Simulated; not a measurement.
Clean, relaxed (111) surface of SnSe, space group Fm-3m (No. 225) (top face towards +c; atoms held fixed, by place in the list: 1, 2, 3):

```yaml
crystal:
  lattice:
    - [4.20411, 0.00000, 0.00000]
    - [-2.10205, 3.64087, 0.00000]
    - [0.00000, 0.00000, 25.58160]
  atoms:
    - { symbol: Se, position: [0.33333, 0.66667, 0.33227] }
    - { symbol: Sn, position: [0.66667, 0.33333, 0.39936] }
    - { symbol: Se, position: [0.00000, 0.00000, 0.46645] }
    - { symbol: Sn, position: [0.33333, 0.66667, 0.52373] }
    - { symbol: Se, position: [0.66667, 0.33333, 0.60604] }
    - { symbol: Sn, position: [0.00000, 0.00000, 0.66211] }
```

All numbers below come from DFT PBEsol, scalar-relativistic, plane waves, PAW. Settings: cutoff 420 eV, Γ-centred mesh 9×9×1 on the computed 6-atom cell, Gaussian smearing of 0.05 eV; no spin polarisation. The cell repeats along c with a dipole correction in the vacuum.

N₂ is adsorbed on the top face, one adsorbate per 15.3 Å², and relaxed from 2 starting sites (fractions of a and b). E_ads counts from the clean slab and the free adsorbate (spin-polarised where it has unpaired electrons); negative means bound. Heights count from the highest slab atom after relaxation. With the adsorbate the cell is lengthened along c to keep the vacuum.

```tsv
start	ends at	E_ads (eV)	height (Å)
top (Sn) at (0.00, 0.00)	not bound	0.00	4.74
hollow (Sn-Sn-Sn) at (0.33, 0.67)	not bound	-0.01	3.80
```

It doesn't bind at this level of theory (ends above -0.1 eV count as unbound; no dispersion correction).

Each end is the local minimum or symmetric point that its start leads to. This ideal cut is polar: the work functions of its two faces differ by 2.3 eV. Real polar faces reconstruct or get covered, and then bind electron donors or acceptors far more weakly.

The reference crystal is the rock-salt form of SnSe, which isn't its usual structure.

Wall times, where recorded: PBEsol cell relaxation (2 atoms), 5.2 s on one thread; PBEsol relaxation (4 runs, 2 to 8 atoms), 28 s to 6 min each on 1 to 2 threads. They ran on various Arm Neoverse and Intel Xeon processors (where recorded). Launch command of the longest: `dft run input.yaml --threads 2 --pin off --max-ram 5120MiB --backend cpu --events-out ev --progress --plain --runs-dir out`. Each time covers all that its run computed. Some hosts were shared, so the times are rough. The program was a development build.
